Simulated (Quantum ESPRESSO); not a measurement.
# CsH under changes of volume

One of the cells (32.401 Å³/atom); the others are scaled copies at fixed shape and fractional positions:

```xyz
2
Lattice="0.0000 3.1880 3.1880 3.1880 0.0000 3.1880 3.1880 3.1880 0.0000" Properties=species:S:1:pos:R:3 pbc="T T T"
Cs    0.0000    0.0000    0.0000
H     3.1880    3.1880    3.1880
```

| Item | Value |
| --- | --- |
| Program | Quantum ESPRESSO 7.5 |
| Functional | PBEsol |
| Potentials or basis | GBRV 1.5 PBEsol |
| Cutoff | 612 eV |
| Density cutoff | 4898 eV |
| k mesh | 7 × 7 × 7 |
| Occupations | fermi-dirac, width 0.05 eV |
| Spin | no spin polarisation |

```csv
volume (Å³/atom),energy over the lowest point (meV/atom),pressure (GPa),gap on the mesh (eV)
30.457,0.00,0.0,2.34
31.105,0.38,-0.2,2.37
31.753,1.55,-0.4,2.39
32.401,3.43,-0.6,2.41
33.049,5.96,-0.7,2.43
33.697,9.06,-0.8,2.45
34.345,?,?,?
```

What does the run at 34.345 Å³/atom give?

Energy over the lowest point 12.70 meV/atom; pressure -1.0 GPa; gap on the mesh 2.46 eV.

Worked out: A Birch-Murnaghan fit of order 3 (a polynomial in V^(-2/3)) to the other rows has its minimum at 30.49 Å³/atom with B0 = V·E''(V) = 10.2 GPa and B' = 4.0. It gives 12.68 meV/atom at 34.345 Å³/atom, against the run's 12.70, and -dE/dV = -1.0 GPa, against -1.0. A straight line through the other rows of the gap, of slope 1.06 eV per unit of ln V (its deformation potential), extrapolates to 2.47 eV, against the run's 2.46.

Energies are extrapolated to zero smearing.

Caveats: spin-orbit coupling is left out, which moves the levels of the heavy elements; an odd mesh through Γ misses points on the zone boundary, where band edges often lie.

Cost: 6 timed runs behind this (PBEsol single point; inputs of 2 atoms) needed 6.9 to 8.1 s of wall time each (median 7.6 s), on 2 MPI ranks of Arm Neoverse V1. Launch command: `OMP_NUM_THREADS=1 mpirun -n 2 pw.x -nk 2 -in pw.in > pw.out`. The hosts were shared, so the times are rough.
